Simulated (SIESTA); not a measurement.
ZrSeS, a slab with vacuum:

```
Se Zr S
1.0
     3.75002    0.00000    0.00000
    -1.87501    3.24762    0.00000
     0.00000    0.00000   24.23211
Se Zr S
2 2 2
Direct
  0.33333 0.66667 0.30951
  0.33333 0.66667 0.56680
  0.66667 0.33333 0.37618
  0.66667 0.33333 0.63348
  0.00000 0.00000 0.43320
  0.00000 0.00000 0.69049
```

Base run:

- Program: SIESTA 5.4.2
- Functional: PBE
- Potentials or basis: PseudoDojo 0.4 standard (PBE files)
- Basis: DZP (energy shift 0.003 Ry; two zetas on semicore shells)
- Grid cutoff: 800 Ry
- Energy shift: 0.003 Ry
- k mesh: 8 × 8 × 1
- Occupations: fermi-dirac, width 0.05 eV
- Spin: no spin polarisation

Its results: band gap on the k mesh 0.57 eV, indirect (least direct gap 1.02 eV); largest force 0.526 eV/Å.

**Question.** The run is repeated on the same cell with these changes: functional from PBE to LDA; potentials or basis from PseudoDojo 0.4 standard (PBE files) to PseudoDojo 0.4 standard (LDA files). What comes out?

**Answer.** Band gap on the k mesh 0.47 eV, indirect (least direct gap 0.92 eV); largest force 0.275 eV/Å.

Caveats: the basis of atomic orbitals isn't converged, which shifts pressures, moduli and gaps.

Wall-clock times with 6 atoms in the input: PBE band structure, 2.1 min on one thread of Arm Neoverse V2; LDA single point, 3.8 min on one thread of Arm Neoverse N1. Launch command: `siesta ZrSeS.fdf > ZrSeS.out 2>&1`. This isn't a like-for-like benchmark. The hosts were shared with other jobs, which can slow a run.
